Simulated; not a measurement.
A plane-wave DFT run (scalar-relativistic PAW potentials unless the input names others): input and command.

```yaml
crystal:
  lattice:
    - [0.0, 2.7704250731, 2.7704250731]
    - [2.7704250731, 0.0, 2.7704250731]
    - [2.7704250731, 2.7704250731, 0.0]
  atoms:
    - { symbol: Si, position: [0.0, 0.0, 0.0] }
    - { symbol: Ge, position: [0.75, 0.75, 0.75] }
basis:
  ecutwfc: "400 K"
kpoints:
  mp_grid: { grid: [12, 12, 12] }
hamiltonian:
  xc: pbesol
scf:
  occupations: { method: gaussian, width: 0.02 }
  max_iter: 60
output:
  forces: true
  eigenvalues: true
  stress: true
```

```bash
dft run input.yaml --threads 1 --pin off --max-ram 3072MiB --backend cpu --events-out ev --progress --plain --runs-dir out
```

Task: What will the program do with this input?

Result: The program refuses it, because of a cutoff in the wrong unit (basis.ecutwfc: 420 → "400 K"). With the sound run's settings it is accepted.

Abridged log:
```
Error: inconsistent input (basis.ecutwfc, kpoints): the smallest per-k basis holds n_pw = 0 plane waves (k-point 1, counted from 0 among those solved) but the deck needs at least 10 band(s) per channel, and no run solves more bands than the smallest per-k basis has plane waves; raise basis.ecutwfc until the smallest per-k basis, which caps the automatic band count, holds at least 10 plane waves
```